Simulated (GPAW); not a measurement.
Runs of GPAW 26.7.0 on CrN. It takes space group P4/nmm (No. 129, tetragonal). Conventional cell: a = 2.932 Å, b = 2.932 Å, c = 4.135 Å, α = 90.00°, β = 90.00°, γ = 90.00°. Cr (site symmetry 4mm) is surrounded by 6 N at 2.05 to 2.09 Å. N (site symmetry 4mm) has 6 Cr at 2.05 to 2.09 Å as nearest neighbours. The cell is a database's computed one.

```tsv
task	level	potentials or basis	k mesh	band path	band points	mesh quality	pressure (GPa)	moment (μB)	largest force (eV/Å)
band structure	r2SCAN	GPAW PAW data sets (gpaw-data 1.2.1), pw	6 × 6 × 4	GXMGZRAZ,XR,MA	60	coarse	7.9	5.75	1.62
band structure	LDA	the program's PAW data sets (release 1.2.1) made for this functional, pw	6 × 6 × 4	GXMGZRAZ,XR,MA	60	coarse	(b)	3.64	(a)
single point	PBEsol	PAW data sets generated in the run's folder for this functional, pw	9 × 9 × 7	-	-	not flagged	-11.0	4.46	0.27
band structure	PBEsol	PAW data sets generated in the run's folder for this functional, pw	6 × 6 × 4	GXMGZRAZ,XR,MA	60	coarse	-11.5	4.43	0.24
```

Alike in all rows: spin collinear, ferromagnetic start; cell as given; cutoff (eV) 800; smearing fermi-dirac 0.05 eV.

Problem. Fill in the values left out.

Solution. (a) 0.45; (b) -27.8.

Caveats: some runs use coarse meshes; only a ferromagnetic start was run, and an antiferromagnetic order may lie lower in energy; the PAW data sets were made with another functional, which shifts forces and pressure a little (some runs).

Not every run made on this cell is shown here.

Wall-clock times with 4 atoms in the input: PBEsol single point, 1.7 min; PBEsol band structure, 1.9 min; LDA band structure, 2.4 min; r2SCAN band structure, 6 min. They ran on one thread of Arm Neoverse V1 or Arm Neoverse V2. This isn't a like-for-like benchmark. The hosts were shared with other jobs.
